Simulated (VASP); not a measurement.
The system is Cd2TeSe.

```
Te Cd Se
1.0
     4.49985    0.00000    0.00000
     0.00000    4.49985    0.00000
     0.00000    0.00000    6.32643
Te Cd Se
1 2 1
Direct
  0.00000 0.00000 0.50000
  0.00000 0.50000 0.23232
  0.50000 0.00000 0.76768
  0.50000 0.50000 0.00000
```

The cell comes from a database or a generator and needn't be the stable form of this composition.

- Program: VASP 6.6.1
- Task: single point
- Functional: PBE
- Potentials or basis: VASP PAW PBE potentials, release 64 (Te, Cd, Se)
- Cutoff: 520 eV
- k mesh: 6 × 6 × 4
- Occupations: fermi-dirac, width 0.05 eV
- Spin: no spin polarisation

On this cell: pressure 1.3 GPa; largest force 0.022 eV/Å; band gap on the k mesh 0.45 eV, direct.

The same run follows on a disturbed copy (atoms moved at random, drawn with an rms of 0.05 Å):

```xyz
4
Lattice="4.4999 0.0000 0.0000 0.0000 4.4999 0.0000 0.0000 0.0000 6.3264" Properties=species:S:1:pos:R:3 pbc="T T T"
Te   -0.0054    0.0107    3.1655
Cd   -0.0406    2.2351    1.4617
Cd    2.2857    0.0175    4.8469
Se    2.2492    2.2201    0.0111
```

Q: What changes?

A: The energy moves by +3.6 meV/atom; pressure 1.4 GPa; largest force 0.308 eV/Å; band gap on the k mesh 0.45 eV, direct.

Forces in eV/Å, atoms in the order of the input:
```
Te   0.204 -0.156 -0.046
Cd   0.156  0.105  0.090
Cd  -0.176 -0.178  0.048
Se  -0.183  0.230 -0.093
```

Stress tensor (GPa, compression positive):
```
 1.59 -0.02 -0.04
-0.02  1.13  0.10
-0.04  0.10  1.40
```

Caveats: spin-orbit coupling is left out, which moves the levels of the heavy elements.

Time and hardware: of two timed runs behind this (PBE single point; inputs of 4 atoms), the shorter needed 71 s of wall time and the longer 2.9 min, on one MPI rank of Intel Xeon Platinum 8259CL (Skylake/Cascade Lake). Launch command: `mpirun -np 1 vasp_std > vasp.out`. The hosts were shared, so the times are rough.
